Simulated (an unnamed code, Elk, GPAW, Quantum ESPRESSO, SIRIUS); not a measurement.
**PbO2: energy against volume and a worked fit**

Symmetry: Fm-3m, No. 225, cubic system. Conventional cell: a = 5.404 Å, b = 5.404 Å, c = 5.404 Å, α = 90.00°, β = 90.00°, γ = 90.00°. Pb (site symmetry m-3m) has 8 O at 2.34 Å as nearest neighbours. Around O (site symmetry -43m) lie 4 Pb at 2.34 Å.

The cell comes from a database or a generator and needn't be the stable form of this composition.

The cell was scaled at fixed shape and fractions and run with GPAW, PAW data sets generated for this functional, cutoff 800 eV; PBEsol, k mesh 9 × 9 × 9 on the cell of 3 atoms, fermi-dirac occupations of 0.05 eV, no spin polarisation, no spin-orbit coupling. Energies are those that the program minimises, any entropy of the smearing included. For a metal such a mesh isn't converged to the digits shown.

| V (Å³/atom) | energy over the lowest row (meV/atom) |
| --- | --- |
| 12.3620 | 0.32 |
| 12.6250 | 0.00 |
| 12.8880 | ? |
| 13.1511 | 14.15 |
| 13.4141 | 27.62 |
| 13.6771 | 44.48 |
| 13.9401 | 64.41 |

**Question.** Fit the third-order Birch-Murnaghan form, give V0, B0 and B′, and predict the energy left open.

**Answer.** With y = (V0/V)^(2/3), E = E0 + (9 V0 B0/16) [(y - 1)³ B′ + (y - 1)² (6 - 4y)]. Least squares through the rows shown give V0 = 12.5093 Å³/atom, E0 = -0.55 meV, B0 = 159.2 GPa (1 eV/Å³ = 160.218 GPa) and B′ = 5.22, with a largest miss of 0.05 meV. At V = 12.8880 the form with these constants gives 4.80 meV; the run gave 4.78 meV an atom. Other set-ups at this level, from all their volumes (Å³/atom, GPa): Elk, all-electron APW+lo, large basis: V0 12.634, B0 153.7; the unnamed code, all-electron LAPW, scalar-relativistic: V0 12.626, B0 154.7; Quantum ESPRESSO, GBRV 1.5 PBEsol: V0 12.595, B0 154.8; SIRIUS, PseudoDojo 0.4.1 PBEsol standard (scalar relativistic): V0 12.713, B0 153.1.

Wall-clock times with 3 atoms in the input: PBEsol equation of state in the unnamed code, 54 s on 2 threads. Each time covers all that its run computed. The hosts were shared with other jobs. The unnamed code was a development build. The version of Quantum ESPRESSO was 7.5.
